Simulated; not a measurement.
The cell is PbIF (from a published structure); cell and atoms were relaxed with r2SCAN+rVV10. The symmetry is P4/nmm (No. 129, tetragonal); a = 4.211 Å, c = 8.893 Å in the conventional setting, 26.29 Å³ an atom. Pb has 4 F at 2.55 Å and 4 I at 3.36 Å; I has 4 Pb at 3.36 Å; F has 4 Pb at 2.55 Å.

```cif
data_structure
_symmetry_space_group_name_H-M 'P4/nmm:1'
_symmetry_Int_Tables_number 129
_cell_length_a 4.2113
_cell_length_b 4.2113
_cell_length_c 8.8930
_cell_angle_alpha 90.000
_cell_angle_beta 90.000
_cell_angle_gamma 90.000
_cell_volume 157.72
loop_
_atom_site_label
_atom_site_type_symbol
_atom_site_symmetry_multiplicity
_atom_site_Wyckoff_symbol
_atom_site_fract_x
_atom_site_fract_y
_atom_site_fract_z
_atom_site_occupancy
Pb1 Pb 2 c 0.50000 0.00000 0.16085 1
I1 I 2 c 0.50000 0.00000 0.66529 1
F1 F 2 a 0.00000 0.00000 0.00000 1
```

The questions ask for values computed with an electronic-structure code on this geometry. Non-magnetic calculation; the starting structure is a published one, and the numbers are computed.

Question: Is there a gap with PBE, and of what kind?

Answer: With PBE the gap is 1.81 eV and direct, at Z.

Question: Estimate the gap with LDA on 6×6×4.

Answer: The LDA gap is direct at Z: 1.61 eV. The gap differs by -0.20 eV from PBE's.

Question: Estimate the gap with PBE+SOC on 6×6×4.

Answer: The PBE+SOC gap is direct at Z: 1.46 eV. The gap differs by -0.35 eV from PBE's.

Question: How does the gap change from PBE to DDH-PBE0 (4×4×2)?

Answer: DDH-PBE0 gives a direct gap of 2.79 eV at Z. The share of exact exchange is 0.168. The gap differs by +0.98 eV from PBE's.

Question: Order these levels by the gap that they give, smallest first.
A. LDA
B. PBE0
C. r2SCANh
D. HSE06
E. DDH-PBE0
F. PBE
G. r2SCAN

Answer: A (1.61 eV), F (1.81 eV), G (2.18 eV), D (2.62 eV), C (2.70 eV), E (2.79 eV), B (3.28 eV).

Question: What are ε∞ and the Born charges with r2SCAN?

Answer: The electronic dielectric tensor ε∞ is 6.04 along x and y, 4.35 along z. Born charges, averaged over directions: Pb +3.80, I -1.72, F -2.09 e.

Only the levels marked +SOC include spin-orbit coupling.

The meshes of the hybrids are coarse, so their gaps aren't converged to the digits shown.

Run times: 12 timed runs behind this (inputs of 6 atoms) took 6.1 s to 2.9 min of wall time each (median 59 s), on 2 threads of AMD EPYC 7R13 (Zen 3), plus one NVIDIA H100 GPU for 5 of the runs. Of these: LDA single point, 6.1 s on 2 threads; PBE band structure, 12 s on 2 threads; r2SCAN single point, 14 s on 2 threads; HSE06 single point, 62 s on one NVIDIA H100 GPU, with 2 threads; r2SCANh single point, 74 s on one NVIDIA H100 GPU, with 2 threads; r2SCAN+rVV10 relaxation, 99 s on 2 threads. The times give a sense of scale, and aren't a controlled comparison. The hosts were shared, so the times are rough. The program was a development build.
